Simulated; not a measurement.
Crystal: GdNi.

```
CELL_PARAMETERS angstrom
1.88900 -5.18250 0.00000
1.88900 5.18250 0.00000
0.00000 0.00000 4.22100
ATOMIC_POSITIONS crystal
Gd 0.14000 0.86000 0.75000
Gd 0.86000 0.14000 0.25000
Ni 0.42800 0.57200 0.75000
Ni 0.57200 0.42800 0.25000
```

Base run:

* Program: an electronic-structure code
* Functional: r2SCAN
* Potentials or basis: all-electron LAPW, scalar-relativistic
* Cutoff: 262 eV (chosen from the basis error)
* Basis error allowed: 0.002 eV/atom
* k mesh: 8 × 8 × 6
* Occupations: fermi-dirac, width 0.05 eV
* Spin: collinear spin, ferromagnetic start
* Starting moments: [7.0, 7.0, 1.0, 1.0] μB

Its results: pressure -1.5 GPa; net moment 14.84 μB per cell; site moments Gd +7.22; Ni -0.16 μB; largest force 0.158 eV/Å.

The run is repeated on the same cell with these changes: functional from r2SCAN to PBEsol. What comes out?

Pressure -4.5 GPa; net moment 14.42 μB per cell; site moments Gd +7.03; Ni -0.02 μB; largest force 0.237 eV/Å.

Caveats: an open f shell can end in a state above the lowest; the starting moments weren't kept (some runs).

Wall time of the runs with 4 atoms in the input: PBEsol band structure, 89 s; r2SCAN band structure, 2 min. They ran on 4 threads of Arm Neoverse V2. The times give a sense of scale, and aren't a controlled comparison. The hosts were shared, so the times are rough. The program was a development build.
